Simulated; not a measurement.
# FeSe2: the band gap up the ladder of functionals

The task here is to estimate one member of a computed series from the others.

The runs shown are made with an electronic-structure code. PAW datasets, plane waves. Spin-unpolarised throughout; all numbers are computed.

### The structure to begin with

The cell was relaxed beforehand with r2SCAN.

The symmetry is Pa-3 (No. 205, cubic); a = 5.770 Å in the conventional setting, 16.01 Å³ an atom. Fe has 6 Se at 2.40 Å; Se has 3 Fe at 2.40 Å and 1 Se at 2.45 Å.

Coordinates:

```cif
data_structure
_symmetry_space_group_name_H-M 'Pa-3'
_symmetry_Int_Tables_number 205
_cell_length_a 5.7703
_cell_length_b 5.7703
_cell_length_c 5.7703
_cell_angle_alpha 90.000
_cell_angle_beta 90.000
_cell_angle_gamma 90.000
_cell_volume 192.13
loop_
_atom_site_label
_atom_site_type_symbol
_atom_site_symmetry_multiplicity
_atom_site_Wyckoff_symbol
_atom_site_fract_x
_atom_site_fract_y
_atom_site_fract_z
_atom_site_occupancy
Fe1 Fe 4 a 0.50000 0.50000 0.00000 1
Se1 Se 8 c 0.12242 0.87758 0.37758 1
```

The first run:

File input.yaml:

```yaml
crystal:
  lattice:
    - [5.7702507845, 0.0, 0.0]
    - [0.0, 5.7702507845, 0.0]
    - [0.0, 0.0, 5.7702507845]
  atoms:
    - { symbol: Fe, position: [0.5, 0.5, 0.0] }
    - { symbol: Fe, position: [0.5, 0.0, 0.5] }
    - { symbol: Fe, position: [0.0, 0.5, 0.5] }
    - { symbol: Fe, position: [0.0, 0.0, 0.0] }
    - { symbol: Se, position: [0.1224191054, 0.8775808946, 0.3775808946] }
    - { symbol: Se, position: [0.8775808946, 0.3775808946, 0.1224191054] }
    - { symbol: Se, position: [0.3775808946, 0.1224191054, 0.8775808946] }
    - { symbol: Se, position: [0.6224191054, 0.6224191054, 0.6224191054] }
    - { symbol: Se, position: [0.8775808946, 0.1224191054, 0.6224191054] }
    - { symbol: Se, position: [0.1224191054, 0.6224191054, 0.8775808946] }
    - { symbol: Se, position: [0.6224191054, 0.8775808946, 0.1224191054] }
    - { symbol: Se, position: [0.3775808946, 0.3775808946, 0.3775808946] }
kpoints:
  mp_grid: { grid: [4, 4, 4] }
  band_path:
    path:
      - [[0.0, 0.0, 0.0], [-1.655102077717e-52, 0.5, -5.337995366684e-70], [0.5, 0.5, -5.562814096878e-36], [0.0, 0.0, 0.0], [0.5, 0.5, 0.5], [-1.655102077717e-52, 0.5, -5.337995366684e-70]]
      - [[0.5, 0.5, 0.5], [0.5, 0.5, -5.562814096878e-36], [0.5, -6.258165858988e-35, -5.562814096878e-36]]
    npoints: 10
hamiltonian:
  xc: pbe
scf:
  occupations: { method: fermi_dirac, width: 0.02 }
  n_extra_bands: 7
output:
  forces: true
  stress: true
  eigenvalues: true
  write_density: true
  write_potential: true
  elf: true
  volumetric_format: npy
```

Among the steps run: PBE bands along the symmetry lines; r2SCAN at the same geometry; HSE06; PBE+SOC; PBE0 at the same geometry.

One of the session's tables, all rows but one given; the rest of the session is left out.

```
  level  gap (eV)
    PBE      0.20
 r2SCAN      0.46
  HSE06         ?
PBE+SOC      0.20
   PBE0      2.30
```

**Question.** Estimate the row for HSE06.

As computed: gap (eV): 1.59. In the column «gap (eV)» it lies between r2SCAN (0.46) and PBE0 (2.30).

What this shows: The gap runs from 0.20 eV (PBE+SOC) to 2.30 eV (PBE0). Against HSE06, PBE is short by 1.39 eV, at 13 % of it, and r2SCAN 29 %. PBE0 lies 0.72 eV above HSE06, which differs from it by screening the long-range exchange. The levels disagree on whether the gap is direct.

To keep in mind: Warnings in the runs' records: stress scf threshold loose, stress exchange threshold loose.

Cost: 5 timed runs behind this (inputs of 12 atoms) took 31 s to 4.1 min of wall time each (median 36 s), on one NVIDIA H100 GPU, with 2 threads of AMD EPYC 7R13 (Zen 3). Of these: r2SCAN single point, 31 s; PBE band structure, 31 s; HSE06 single point, 4 min; PBE0 single point, 4.1 min. This isn't a like-for-like benchmark. The hosts were shared, so the times are rough. The program was a development build.
